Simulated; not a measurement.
# MnPd (Pm-3m): settings compared

The runs below take MnPd through band structure, with PBE, LDA, PBEsol.

Program: an electronic-structure code. These are calculated values, not measurements. Logs are shortened: lines on timing, memory, paths and dates and some standing lists are left out, and cuts for length are marked.

## Step 1: The crystal as given

It takes space group Pm-3m (No. 221, cubic). The conventional cell has a = 3.110 Å, b = 3.110 Å, c = 3.110 Å, α = 90.00°, β = 90.00°, γ = 90.00°. Around Pd (site symmetry m-3m) lie 8 Mn at 2.69 Å. Around Mn (site symmetry m-3m) lie 8 Pd at 2.69 Å.

The cell comes from a database or a generator and needn't be the stable form of this composition.

## Step 2: Band structure, PBE, collinear spin, ferromagnetic start

Contents of input.yaml:

```yaml
crystal:
  lattice:
    - [3.11012508, 0.0, 0.0]
    - [0.0, 3.11012508, 0.0]
    - [0.0, 0.0, 3.11012508]
  atoms:
    - { symbol: Pd, position: [0.5, 0.5, 0.5] }
    - { symbol: Mn, position: [0.0, 0.0, 0.0], spin: 4.0 }
kpoints:
  mp_grid: { grid: [9, 9, 9] }
  band_path:
    path:
      - [0.0, 0.0, 0.0]
      - [0.0, 0.5, 0.0]
      - [0.5, 0.5, 0.0]
      - [0.0, 0.0, 0.0]
      - [0.5, 0.5, 0.5]
      - [0.0, 0.5, 0.0]
    npoints: 6
scf:
  occupations: { method: fermi_dirac, width: 0.05 }
hamiltonian:
  xc: pbe
  pseudopotentials: { kind: all_electron, lapw: { basis_error: 0.001 } }
magnetization:
  spin_polarized: true
output:
  forces: true
  stress: true
  eigenvalues: true
```

Potentials or basis: all-electron LAPW, scalar-relativistic.

Run with:

```bash
$ dft run input.yaml --threads 2 --pin off --max-ram 6144MiB --backend cpu --events-out ev --progress --plain --runs-dir out
```

The program printed:

```text
Warning: RAYON_NUM_THREADS=2 ignored (pool sized by the plan → 2); use --threads N
LAPW: plane waves up to 8.350 Å⁻¹, error target 1.0e-3 eV per atom; small_component_spin mean_spin; Mn in spheres of 1.315 Å, 15 of its electrons in bands, Dirac shells []; Pd in spheres of 1.378 Å, 28 of its electrons in bands, Dirac shells [] (how accurate: hamiltonian.pseudopotentials.lapw.basis_error, Limitations)
Engine: dft, aarch64-unknown-linux-gnu
Pseudopotentials: kind: all_electron
Pseudopotential: Pd, LAPW, valence charge 28, lapw/all_electron/scalar/gaussian/Pd, Koelling and Harmon's equation, gaussian nucleus
Pseudopotential: Mn, LAPW, valence charge 15, lapw/all_electron/scalar/gaussian/Mn, Koelling and Harmon's equation, gaussian nucleus
Functional definition: PBE
  parameter kappa = 0.804
  parameter beta = 0.06672455060314922
  exchange = pbe_x(kappa = kappa, mu = beta*pi^2/3)
  correlation = pbe_c(beta = beta)
Crystal: 2 atoms, lattice volume = 30.084 Å³
Basis set: ecut = 265.630259216762 eV, 305 PW (Γ), exchange–correlation at level 2
Bands: 29, of which v1, the nominal top of the filled ones, is band 22 counted from 1 (21 counted from 0)
Symmetry: 48 space group operations
Space group: Pm-3m (ITA 221), of the structure as read, at distance tolerance 3.1e-5 Å
Magnetic group: BNS 221.92 (UNI 1594), of the structure as read, at distance tolerance 3.1e-5 Å
k-points: 35 of 729
Non-local potential: Pd, projectors of the file, none
Non-local potential: Mn, projectors of the file, none
Initial density: superposition of atomic densities (chi_scale 0.1, normalization cell)
Starting moments: Σ|m| = 4 μB on 1 of 2 sites
Initial wavefunctions: plane waves of lowest kinetic energy (no species holds an atomic orbital)
Functional: x = pbe(κ = 0.804, μ = 0.2195149727645171), c = pbe(β = 0.06672455060314922)
iter 1 solved again at ethr=1.69e-2 eV; its pass at ethr=1.00e-1 eV (dr2=7.26e0 eV) is discarded
SCF iter   1: F=—  HF=-168838.134381 eV  |F-HF|=—  |Δ(HF+E_count)|=         —  Δρ=7.98e-2 (↑4.16e-2 ↓7.98e-2)  dr2=7.26e0  dr2_m=1.09e-1  M=4.311 μB ∫|m|=4.325 μB  β_m=0.30  ethr=1.69e-2  ⟨swp⟩=2.0  Hψ=12975  notcnv=0
Mixer restart at iter 1: flushing history
preconditioner: auto → Kerker (q_TF=auto, 2.896 Å⁻¹)  [metal: Δε(μ)=0.074 eV  Ē_g=9.066 eV  σ=0.050 eV  W_gap=0.35  n_scr=18 (ndim 8)  ℏωp=27.9 eV  f_vac=0.000  D(μ)=2.51/eV (n_scr^D=26)]
spin=Collinear: Kerker preconditioning applied to the charge; magnetization (m = ρ↑ − ρ↓) channel mixes plain (no charge-response kernel on spin).
iter 2 solved again at ethr=8.79e-4 eV; its pass at ethr=1.69e-2 eV (dr2=3.78e-1 eV) is discarded
SCF iter   2: F=—  HF=-168835.912933 eV  |F-HF|=—  |Δ(HF+E_count)|=    2.22e0  Δρ=2.27e-2 (↑8.08e-3 ↓2.27e-2)  dr2=3.78e-1  dr2_m=2.38e-2  M=4.323 μB ∫|m|=4.358 μB  β_m=0.26  ethr=8.79e-4  ⟨swp⟩=2.0  Hψ=10093  notcnv=0
SCF iter   3: F=—  HF=-168835.203240 eV  |F-HF|=—  |Δ(HF+E_count)|=   7.10e-1  Δρ=1.02e-2 (↑7.92e-3 ↓1.02e-2)  dr2=5.15e-2  dr2_m=1.27e-2  M=4.361 μB ∫|m|=4.405 μB  β_m=0.62  ethr=8.79e-4  ⟨swp⟩=2.1  Hψ=5743  notcnv=0
[... 9 lines left out ...]
SCF iter  11: F=—  HF=-168835.142801 eV  |F-HF|=—  |Δ(HF+E_count)|=   2.80e-6  Δρ=3.08e-5 (↑2.06e-5 ↓3.08e-5)  dr2=4.75e-7  dr2_m=5.35e-8  M=4.360 μB ∫|m|=4.443 μB  β_m=0.93  ethr=3.34e-9  ⟨swp⟩=2.5  Hψ=5647  notcnv=0
SCF iter  12: F=—  HF=-168835.142800 eV  |F-HF|=—  |Δ(HF+E_count)|=   2.76e-7  Δρ=8.02e-6 (↑4.51e-6 ↓8.02e-6)  dr2=8.01e-8  dr2_m=1.48e-9  M=4.360 μB ∫|m|=4.443 μB  β_m=0.90  ethr=1.10e-9  ⟨swp⟩=2.4  Hψ=5632  notcnv=0
SCF iter  13: F=—  HF=-168835.142800 eV  |F-HF|=—  |Δ(HF+E_count)|=   1.41e-8  Δρ=3.04e-6 (↑2.47e-6 ↓3.04e-6)  dr2=1.30e-8  dr2_m=8.94e-11  M=4.360 μB ∫|m|=4.443 μB  β_m=0.95  ethr=1.86e-10  ⟨swp⟩=2.0  Hψ=5586  notcnv=0
SCF iter  14: F=-168835.142800 eV  HF=-168835.142800 eV  |F-HF|=5.62e-9  |Δ(HF+E_count)|=  5.82e-11  Δρ=1.03e-6 (↑5.73e-7 ↓1.03e-6)  dr2=1.38e-9  dr2_m=1.85e-11  M=4.360 μB ∫|m|=4.443 μB  ethr=3.03e-11  ⟨swp⟩=2.0  Hψ=5586  notcnv=0
SCF 1 converged in 14 iterations: F = -168835.142800 eV  dr2 = 1.38e-9
NSCF: frozen V_eff on 31 k-points
SCF converged after 14 iterations
Magnetization: 4.3598 μB (23.6799 up, 19.3201 down)
Absolute magnetization: 4.4432 μB (∫|ρ↑−ρ↓|)
Spin contamination: 0.0983 ħ² per cell (⟨S²⟩ above its minimum at these occupations)
Per-site moments (μB) at R_I (Å): [(0.3303996987459499, 1.3781761634813146), (3.972800608010287, 1.3152711246103024)]
Free energy (F): -168835.142800 eV
Harris-Foulkes:  -168835.142800 eV  (|F-HF|=5.62e-9)
Internal energy: -168835.126218 eV  (E = F + TS)
E sigma→0 (E₀):  -168835.134509 eV
Entropy (-TS):   -0.016582 eV (-8.291 meV/atom)
Fermi energy:    18.273072 eV
--- Per-component energies (eV) ---
  E_band       = -3435.503064
  E_kinetic    = 175226.076969
  E_xc         = -5348.072232
  E_electrostatic = -338713.130955  (all electrons and nuclei)
  E_smearing   = -0.016582  (= −TS)
  E_closure    = 0.000000  (closes the sum)
  E_atoms      = -168821.698405  (free atoms, spherical and without spin; not in F)
  Σ components = -168835.142800   (vs F -168835.142800, Δ=0.00e0)
  Basis errors (estimates in eV, not in F): energy 2.9e-4 per atom: plane waves 2.4e-4 (1.2e-4 summed), levels above the bands 6.3e-75, relativity 3.7e-8, radial functions 5.0e-5, core shells 5.2e-8; eigenvalues (radial functions only) 1.9e-6; not estimated: angular momenta, meshes, grids; target (lapw.basis_error) 1.0e-3; muffin-tin radii Mn 1.315 Å, Pd 1.378 Å
--- Forces (eV/Å), atoms counted from 1 ---
  atom   1  Pd    -0.00000000     0.00000000    -0.00000000
  atom   2  Mn    -0.00000000     0.00000000     0.00000000
  max |Σ_I F_I| component: 2.96e-30 eV/Å
--- Stress (GPa, compression-positive) ---
        1.116025       0.000000       0.000000
        0.000000       1.116025       0.000000
        0.000000       0.000000       1.116025
  P = ⅓ Tr σ = 1.1160 GPa (11.160 kbar)
--- Band table (eV; the first three rows and the last of 70) ---
  k-point 0 ↑: bands = ["-306.7873", "-306.7873", "-306.7734", "-306.7734", "-306.7734", "-66.6239", "-63.0020", "-32.3465", "-32.3465", "-32.3465", "-31.7060", "-31.7060", "-31.7060", "10.2101", "12.8500", "12.8500", "14.9811", "14.9811", "14.9811", "16.4322", "16.4322", "17.4244", "17.4244", "17.4244", "25.8409", "25.8409", "25.8409", "32.3414", "32.3414"]
  k-point 1 ↑: bands = ["-306.7873", "-306.7873", "-306.7734", "-306.7734", "-306.7734", "-66.6235", "-63.0018", "-32.3507", "-32.3437", "-32.3437", "-31.7126", "-31.7081", "-31.7081", "10.4315", "12.9440", "12.9669", "14.9766", "14.9766", "15.0478", "16.3214", "16.4751", "17.2157", "17.2157", "17.3456", "24.6148", "26.3052", "26.3052", "32.2701", "32.7719"]
  k-point 2 ↑: bands = ["-306.7873", "-306.7873", "-306.7734", "-306.7734", "-306.7734", "-66.6224", "-63.0013", "-32.3612", "-32.3366", "-32.3366", "-31.7292", "-31.7135", "-31.7135", "11.0649", "13.2160", "13.2672", "14.9783", "14.9783", "15.2411", "16.0058", "16.5971", "16.7273", "16.7273", "17.1215", "22.3221", "27.5521", "27.5521", "32.0761", "32.8581"]
  k-point 34 ↓: bands = ["-306.7152", "-306.7152", "-306.7152", "-306.7036", "-306.7036", "-66.3092", "-58.7443", "-32.0657", "-32.0652", "-32.0652", "-27.5899", "-27.5899", "-27.5893", "13.9720", "14.0525", "14.0525", "16.6277", "16.6277", "17.2414", "17.7736", "17.7736", "20.7242", "20.7242", "24.5160", "25.7991", "25.7991", "26.3356", "27.2700", "27.6237"]
```

Wall time 22 s (2 threads of Arm Neoverse V1, shared host); peak memory 0.46 GiB.

What came out:

```yaml
Free_energy: -168835.1428 eV
Pressure: 1.1 GPa
Band_gap_along_the_path: none (metal or under the smearing width)
Net_moment: 4.36 μB per cell
Absolute_moment: 4.44 μB per cell
Site_moments: Pd +0.33; Mn +3.97 μB
```

Levels at the corners of the path, in eV from the Fermi level:
Spin up:
```tsv
point	band 20	band 21	band 22	band 23	band 24	band 25	band 26	band 27	band 28	band 29
Γ	-1.84	-1.84	-0.85	-0.85	-0.85	7.57	7.57	7.57	14.07	14.07
X	-2.50	-2.50	-2.28	-1.97	-0.81	-0.39	13.38	14.04	14.04	14.44
M	-1.67	-1.65	-0.58	-0.58	-0.10	-0.10	5.54	5.94	14.24	14.24
Γ	-1.84	-1.84	-0.85	-0.85	-0.85	7.57	7.57	7.57	14.07	14.07
R	-1.65	-1.65	-1.60	-1.60	6.74	6.94	6.94	6.94	7.58	7.58
X	-2.50	-2.50	-2.28	-1.97	-0.81	-0.39	13.38	14.04	14.04	14.44
```
Spin down:
| point | band 17 | band 18 | band 19 | band 20 | band 21 | band 22 |
| --- | --- | --- | --- | --- | --- | --- |
| Γ | -2.45 | -2.45 | -2.45 | 1.18 | 1.18 | 2.23 |
| X | -2.93 | -2.93 | -2.07 | -0.05 | 0.09 | 0.85 |
| M | -3.39 | -1.32 | 0.01 | 0.34 | 0.34 | 1.51 |
| Γ | -2.45 | -2.45 | -2.45 | 1.18 | 1.18 | 2.23 |
| R | -1.27 | -1.27 | -0.88 | -0.88 | -0.88 | 2.51 |
| X | -2.93 | -2.93 | -2.07 | -0.05 | 0.09 | 0.85 |

## Step 3: Band structure, LDA, collinear spin, ferromagnetic start

input.yaml: that of step 2 with these lines changed.

```diff
@@ -22,3 +22,3 @@
 hamiltonian:
-  xc: pbe
+  xc: lda
   pseudopotentials: { kind: all_electron, lapw: { basis_error: 0.001 } }
```

Potentials or basis: all-electron LAPW, scalar-relativistic.

Run with:

```bash
$ dft run input.yaml --threads 2 --pin off --max-ram 6144MiB --backend cpu --events-out ev --progress --plain --runs-dir out
```

It took 21 s on 2 threads of Arm Neoverse V1, shared host; peak memory 0.45 GiB.

The run converged. Its results:

- Free energy: -168648.9460 eV
- Pressure: -11.9 GPa
- Band gap along the path: none (metal or under the smearing width)
- Net moment: 4.31 μB per cell
- Absolute moment: 4.35 μB per cell
- Site moments: Pd +0.35; Mn +3.88 μB

Levels at the corners of the path, in eV from the Fermi level:
Spin up:
```csv
point,band 20,band 21,band 22,band 23,band 24,band 25,band 26,band 27,band 28,band 29
Γ,-1.67,-1.67,-0.71,-0.71,-0.71,7.52,7.52,7.52,14.22,14.22
X,-2.35,-2.35,-2.24,-1.80,-0.64,-0.36,13.51,13.97,13.97,14.49
M,-1.57,-1.45,-0.43,-0.43,-0.09,-0.09,5.49,6.05,14.23,14.23
Γ,-1.67,-1.67,-0.71,-0.71,-0.71,7.52,7.52,7.52,14.22,14.22
R,-1.53,-1.53,-1.42,-1.42,6.77,6.92,6.92,6.92,7.71,7.71
X,-2.35,-2.35,-2.24,-1.80,-0.64,-0.36,13.51,13.97,13.97,14.49
```
Spin down:
```tsv
point	band 15	band 16	band 17	band 18	band 19	band 20	band 21	band 22	band 23	band 24
Γ	-4.60	-4.60	-2.40	-2.40	-2.40	1.01	1.01	2.14	2.14	2.14
X	-3.81	-3.44	-2.86	-2.86	-2.00	-0.09	-0.01	0.75	0.75	1.59
M	-4.43	-3.35	-3.35	-1.29	-0.03	0.46	0.46	1.34	2.25	2.25
Γ	-4.60	-4.60	-2.40	-2.40	-2.40	1.01	1.01	2.14	2.14	2.14
R	-4.19	-4.19	-1.24	-1.24	-0.91	-0.91	-0.91	2.29	2.29	8.12
X	-3.81	-3.44	-2.86	-2.86	-2.00	-0.09	-0.01	0.75	0.75	1.59
```

## Step 4: Band structure, PBEsol, collinear spin, ferromagnetic start

input.yaml: that of step 3 with these lines changed.

```diff
@@ -22,3 +22,3 @@
 hamiltonian:
-  xc: lda
+  xc: pbesol
   pseudopotentials: { kind: all_electron, lapw: { basis_error: 0.001 } }
```

Potentials or basis: all-electron LAPW, scalar-relativistic.

Run with:

```bash
$ dft run input.yaml --threads 2 --pin off --max-ram 6144MiB --backend cpu --events-out ev --progress --plain --runs-dir out
```

The program printed:

```text
Warning: RAYON_NUM_THREADS=2 ignored (pool sized by the plan → 2); use --threads N
LAPW: plane waves up to 8.350 Å⁻¹, error target 1.0e-3 eV per atom; small_component_spin mean_spin; Mn in spheres of 1.315 Å, 15 of its electrons in bands, Dirac shells []; Pd in spheres of 1.378 Å, 28 of its electrons in bands, Dirac shells [] (how accurate: hamiltonian.pseudopotentials.lapw.basis_error, Limitations)
[... 4 set-up lines as earlier in the session ...]
Functional definition: PBEsol
  exchange = pbesol_x
  correlation = pbesol_c
Crystal: 2 atoms, lattice volume = 30.084 Å³
Basis set: ecut = 265.61592525429097 eV, 305 PW (Γ), exchange–correlation at level 2
Bands: 29, of which v1, the nominal top of the filled ones, is band 22 counted from 1 (21 counted from 0)
[... 2 set-up lines as earlier in the session ...]
Magnetic group: BNS 221.92 (UNI 1594), of the structure as read, at distance tolerance 3.1e-5 Å
k-points: 35 of 729
[... 3 set-up lines as earlier in the session ...]
Starting moments: Σ|m| = 4 μB on 1 of 2 sites
[... 1 set-up line as earlier in the session ...]
Functional: x = pbesol(κ = 0.804, μ = 0.12345679012345678), c = pbesol(β = 0.046)
iter 1 solved again at ethr=1.83e-2 eV; its pass at ethr=1.00e-1 eV (dr2=7.87e0 eV) is discarded
SCF iter   1: F=—  HF=-168741.973125 eV  |F-HF|=—  |Δ(HF+E_count)|=         —  Δρ=8.33e-2 (↑4.32e-2 ↓8.33e-2)  dr2=7.88e0  dr2_m=1.18e-1  M=4.270 μB ∫|m|=4.280 μB  β_m=0.30  ethr=1.83e-2  ⟨swp⟩=2.0  Hψ=12975  notcnv=0
Mixer restart at iter 1: flushing history
preconditioner: auto → Kerker (q_TF=auto, 2.896 Å⁻¹)  [metal: Δε(μ)=0.060 eV  Ē_g=9.033 eV  σ=0.050 eV  W_gap=0.29  n_scr=18 (ndim 8)  ℏωp=27.9 eV  f_vac=0.000  D(μ)=2.69/eV (n_scr^D=26)]
spin=Collinear: Kerker preconditioning applied to the charge; magnetization (m = ρ↑ − ρ↓) channel mixes plain (no charge-response kernel on spin).
[... 14 lines left out ...]
SCF iter  13: F=-168738.664809 eV  HF=-168738.664809 eV  |F-HF|=2.31e-8  |Δ(HF+E_count)|=   3.31e-8  Δρ=3.76e-6 (↑3.13e-6 ↓3.76e-6)  dr2=2.14e-8  dr2_m=1.07e-10  M=4.361 μB ∫|m|=4.426 μB  ethr=1.82e-10  ⟨swp⟩=2.0  Hψ=5586  notcnv=0
SCF 1 converged in 13 iterations: F = -168738.664809 eV  dr2 = 2.14e-8
NSCF: frozen V_eff on 31 k-points
SCF converged after 13 iterations
Magnetization: 4.3613 μB (23.6807 up, 19.3193 down)
Absolute magnetization: 4.4257 μB (∫|ρ↑−ρ↓|)
Spin contamination: 0.0939 ħ² per cell (⟨S²⟩ above its minimum at these occupations)
Per-site moments (μB) at R_I (Å): [(0.3354741331283826, 1.3782381230548224), (3.9581965444271194, 1.3152091650367945)]
Free energy (F): -168738.664809 eV
Harris-Foulkes:  -168738.664809 eV  (|F-HF|=2.31e-8)
Internal energy: -168738.648040 eV  (E = F + TS)
E sigma→0 (E₀):  -168738.656424 eV
Entropy (-TS):   -0.016768 eV (-8.384 meV/atom)
Fermi energy:    18.101863 eV
--- Per-component energies (eV) ---
  E_band       = -3440.946636
  E_kinetic    = 175107.355619
  E_xc         = -5249.376240
  E_electrostatic = -338596.627420  (all electrons and nuclei)
  E_smearing   = -0.016768  (= −TS)
  E_closure    = 0.000000  (closes the sum)
  E_atoms      = -168724.008830  (free atoms, spherical and without spin; not in F)
  Σ components = -168738.664809   (vs F -168738.664809, Δ=0.00e0)
  Basis errors (estimates in eV, not in F): energy 2.7e-4 per atom: plane waves 2.4e-4 (1.2e-4 summed), levels above the bands 1.1e-74, relativity 1.4e-8, radial functions 3.6e-5, core shells 5.2e-8; eigenvalues (radial functions only) 1.9e-6; not estimated: angular momenta, meshes, grids; target (lapw.basis_error) 1.0e-3; muffin-tin radii Mn 1.315 Å, Pd 1.378 Å
--- Forces (eV/Å), atoms counted from 1 ---
  atom   1  Pd    -0.00000000     0.00000000     0.00000000
  atom   2  Mn    -0.00000000     0.00000000     0.00000000
  max |Σ_I F_I| component: 7.49e-30 eV/Å
--- Stress (GPa, compression-positive) ---
       -6.007774       0.000000       0.000000
        0.000000      -6.007774       0.000000
        0.000000       0.000000      -6.007774
  P = ⅓ Tr σ = -6.0078 GPa (-60.078 kbar)
--- Band table (eV; the first three rows and the last of 70) ---
  k-point 0 ↑: bands = ["-306.9867", "-306.9867", "-306.9744", "-306.9744", "-306.9744", "-66.7016", "-62.8675", "-32.4429", "-32.4429", "-32.4429", "-31.6974", "-31.6974", "-31.6974", "9.9677", "12.6773", "12.6773", "14.8210", "14.8210", "14.8210", "16.3008", "16.3008", "17.2852", "17.2852", "17.2852", "25.5911", "25.5911", "25.5911", "32.1599", "32.1599"]
  k-point 1 ↑: bands = ["-306.9867", "-306.9867", "-306.9744", "-306.9744", "-306.9744", "-66.7012", "-62.8673", "-32.4475", "-32.4404", "-32.4404", "-31.7037", "-31.6992", "-31.6992", "10.1892", "12.7719", "12.7941", "14.8158", "14.8158", "14.8881", "16.1888", "16.3440", "17.0734", "17.0734", "17.2057", "24.3760", "26.0588", "26.0588", "32.0870", "32.5764"]
  k-point 2 ↑: bands = ["-306.9867", "-306.9867", "-306.9744", "-306.9744", "-306.9744", "-66.7001", "-62.8667", "-32.4590", "-32.4341", "-32.4341", "-31.7198", "-31.7038", "-31.7038", "10.8234", "13.0452", "13.0930", "14.8159", "14.8159", "15.0825", "15.8702", "16.4662", "16.5792", "16.5792", "16.9799", "22.0978", "27.3122", "27.3122", "31.8888", "32.6477"]
  k-point 34 ↓: bands = ["-306.9126", "-306.9126", "-306.9126", "-306.9025", "-306.9025", "-66.3956", "-58.6713", "-32.1744", "-32.1740", "-32.1740", "-27.6350", "-27.6350", "-27.6343", "13.8155", "13.8970", "13.8970", "16.4663", "16.4663", "17.0700", "17.6067", "17.6067", "20.5283", "20.5283", "24.3516", "25.6414", "25.6414", "26.1151", "27.0331", "27.4599"]
```

Run time: 21 s. Hardware: 2 threads of Arm Neoverse V1, shared host; peak memory 0.46 GiB.

What came out:

```yaml
Free_energy: -168738.6648 eV
Pressure: -6.0 GPa
Band_gap_along_the_path: none (metal or under the smearing width)
Net_moment: 4.36 μB per cell
Absolute_moment: 4.43 μB per cell
Site_moments: Pd +0.34; Mn +3.96 μB
```

Levels at the corners of the path, in eV from the Fermi level:
Spin up:
```csv
point,band 22,band 23,band 24,band 25,band 26,band 27
Γ,-0.82,-0.82,-0.82,7.49,7.49,7.49
X,-2.26,-1.94,-0.79,-0.39,13.35,13.96
M,-0.54,-0.54,-0.16,-0.16,5.48,5.95
Γ,-0.82,-0.82,-0.82,7.49,7.49,7.49
R,-1.57,-1.57,6.70,6.87,6.87,6.87
X,-2.26,-1.94,-0.79,-0.39,13.35,13.96
```
Spin down:
```
point  band 17  band 18  band 19  band 20  band 21  band 22
    Γ    -2.43    -2.43    -2.43     1.16     1.16     2.24
    X    -2.91    -2.91    -2.05    -0.05     0.06     0.86
    M    -3.37    -1.31     0.01     0.33     0.33     1.49
    Γ    -2.43    -2.43    -2.43     1.16     1.16     2.24
    R    -1.26    -1.26    -0.88    -0.88    -0.88     2.49
    X    -2.91    -2.91    -2.05    -0.05     0.06     0.86
```

## Step 5: The runs side by side

```csv
level,pressure (GPa),moment (μB)
PBE,1.1,4.36
LDA,-11.9,4.31
PBEsol,-6.0,4.36
```

Alike in all rows: task band structure; potentials or basis all-electron LAPW, scalar-relativistic; spin collinear, ferromagnetic start; cell as given; k mesh 9 × 9 × 9; cutoff (eV) 266; smearing fermi-dirac 0.05 eV; basis error allowed 0.001 eV/atom.

The pressure there spans -11.9 GPa (LDA) to 1.1 GPa (PBE); a positive pressure means that this level wants a larger cell, a negative one a smaller.

Compare energies only between runs with the same functional and basis.
